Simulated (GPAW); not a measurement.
CdSe (Cadmoselite):

```
Cd Se
1.0
     4.30000    0.00000    0.00000
    -2.15000    3.72391    0.00000
     0.00000    0.00000    7.02000
Cd Se
2 2
Direct
  0.66667 0.33333 0.50000
  0.33333 0.66667 0.00000
  0.66667 0.33333 0.88500
  0.33333 0.66667 0.38500
```

```yaml
Program: GPAW 26.7.0
Task: relaxation of cell and atoms
Functional: PBEsol
Dispersion: D4
Potentials_or_basis: PAW data sets generated in the run's folder for this functional
Cutoff: 600 eV
Basis: pw
k_mesh: 5 × 5 × 3
Occupations: fermi-dirac, width 0.05 eV
Spin: no spin polarisation
```

At the start: pressure -1.0 GPa; volume 28.10 Å³/atom.

Where does the relaxation end?

Over 9 steps the energy falls by 6.8 meV/atom and the volume is 27.48 Å³/atom (-2.2 %); space group P6_3mc (No. 186, to 0.05 Å).

The path:
| step | energy change (eV) | largest force (eV/Å) | pressure (GPa) | volume (Å³) |
| --- | --- | --- | --- | --- |
| 1 | 0.0000 | 0.2692 | -1.04 | 112.41 |
| 2 | -0.0062 | 0.2372 | -0.97 | 112.19 |
| 3 | -0.0249 | 0.0863 | -0.18 | 110.39 |
| 4 | -0.0262 | 0.0030 | -0.34 | 110.69 |
| 5 | -0.0264 | 0.0069 | -0.29 | 110.59 |
| 6 | -0.0271 | 0.0044 | 0.00 | 110.00 |
| 7 | -0.0271 | 0.0048 | 0.04 | 109.94 |
| 8 | -0.0271 | 0.0105 | 0.04 | 109.93 |
| 9 | -0.0272 | 0.0151 | 0.04 | 109.93 |

Final structure:
```
CELL_PARAMETERS angstrom
4.27520 0.00000 0.00000
-2.13760 3.70243 0.00000
0.00000 0.00000 6.94520
ATOMIC_POSITIONS crystal
Cd 0.66667 0.33333 0.50400
Cd 0.33333 0.66667 0.00400
Se 0.66667 0.33333 0.88100
Se 0.33333 0.66667 0.38100
```

Caveat: the real-space grid changes only in steps as the cell moves.

A run of the PBEsol+D4 cell relaxation behind this (4 atoms in its input) needed 1.9 min (wall time) on one thread of Intel Xeon 6975P-C (Granite Rapids). The host was shared with other jobs, which can slow a run.
